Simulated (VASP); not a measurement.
Crystal: TlBi2.

```
Bi Tl
1.0
     5.70866    0.00000    0.00000
    -2.85433    4.94385    0.00000
     0.00000    0.00000    3.39376
Bi Tl
2 1
Cartesian
  0.0000 3.2959 1.6969
  2.8543 1.6479 1.6969
  0.0000 0.0000 0.0000
```

The cell is a database's computed one.

```yaml
Program: VASP 6.6.1
Task: relaxation of cell and atoms
Functional: revPBE
Dispersion: D3(BJ)
Potentials_or_basis: VASP PAW PBE potentials, release 64 (Bi_d, Tl_d)
Cutoff: 600 eV
k_mesh: 6 × 6 × 8
Occupations: fermi-dirac, width 0.05 eV
Spin: no spin polarisation
```

At the start: pressure -2.0 GPa; volume 31.93 Å³/atom.

Question: Where does the relaxation end?

Answer: Over 6 steps the energy falls by 9.8 meV/atom and the volume is 30.40 Å³/atom (-4.8 %); space group P6/mmm (No. 191, to 0.05 Å).

Step by step:
| step | energy change (eV) | largest force (eV/Å) | pressure (GPa) | volume (Å³) |
| --- | --- | --- | --- | --- |
| 1 | 0.0000 | 0.0000 | -2.00 | 95.78 |
| 2 | -0.0279 | 0.0000 | 0.53 | 90.36 |
| 3 | -0.0293 | 0.0000 | -0.02 | 91.32 |
| 4 | -0.0293 | 0.0000 | 0.02 | 91.23 |
| 5 | -0.0293 | 0.0000 | 0.03 | 91.22 |
| 6 | -0.0293 | 0.0000 | 0.03 | 91.21 |

Final structure:
```cif
data_structure
_symmetry_space_group_name_H-M 'P 1'
_symmetry_Int_Tables_number 1
_cell_length_a 5.6143
_cell_length_b 5.6143
_cell_length_c 3.3412
_cell_angle_alpha 90.000
_cell_angle_beta 90.000
_cell_angle_gamma 120.000
_cell_volume 91.21
loop_
_atom_site_label
_atom_site_type_symbol
_atom_site_fract_x
_atom_site_fract_y
_atom_site_fract_z
_atom_site_occupancy
Bi1 Bi 0.33333 0.66667 0.50000 1
Bi2 Bi 0.66667 0.33333 0.50000 1
Tl1 Tl 0.00000 0.00000 0.00000 1
```

Caveat: the PAW data sets were made with another functional, which shifts forces and pressure a little; pairwise dispersion overbinds metals, which lowers pressure and volume.

Run time: the revPBE+D3(BJ) cell relaxation behind this (3 atoms in its input) took 4.7 min of wall time on one MPI rank of Intel Xeon 6975P-C (Granite Rapids). Launch command: `mpirun -np 1 vasp_std > vasp.out`. The host was shared, so the time is rough.
